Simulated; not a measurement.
# Two states of FeCO₃

```
Fe C O
1.0
     2.29101    1.32271    4.66464
    -2.29101    1.32271    4.66464
     0.00000   -2.64543    4.66464
Fe C O
2 2 6
Direct
  0.00000 0.00000 0.00000
  0.50000 0.50000 0.50000
  0.25000 0.25000 0.25000
  0.75000 0.75000 0.75000
  0.52870 0.97130 0.25000
  0.25000 0.52870 0.97130
  0.97130 0.25000 0.52870
  0.47130 0.02870 0.75000
  0.75000 0.47130 0.02870
  0.02870 0.75000 0.47130
```

The numbers come from plane-wave PAW DFT: PBE, with U_eff = 4.43 eV on Fe d (all-electron-ortho-atomic projectors), 420 eV, 5×5×5 Γ-centred k points, fermi-dirac occupations (width 0.1 eV). Nothing was relaxed.

State A: Fe1 up, Fe2 down (collinear spin). State B: Fe1 up, Fe2 up (collinear spin).

Which state is lower, and how do they differ?

State A is lower by 3.5 meV an atom at zero smearing.

| state | free energy (meV/atom) | largest moment in a small sphere (μB) | net moment (μB/cell) | gap on mesh (eV) | pressure (GPa) | largest force (eV/Å) |
| --- | --- | --- | --- | --- | --- | --- |
| A | 0.0 | 3.37 | 0.00 | 3.07 | 29.5 | 0.22 |
| B | 3.5 | 3.39 | 8.00 | 2.92 | 29.8 | 0.24 |

Origin: a database entry at a rescaled volume. Caveats: atoms or cell far from equilibrium; gaps of Fe, Co and Ni magnets come out low on these datasets; the state breaks the symmetry of the cell; an odd or shifted mesh can miss the band edges, so this level's true gap may be smaller.

Cost: of two timed runs behind this (inputs of 10 atoms), the shorter needed 1.8 min of wall time and the longer 2.4 min, on 2 threads (processor not recorded). The program was a development build.
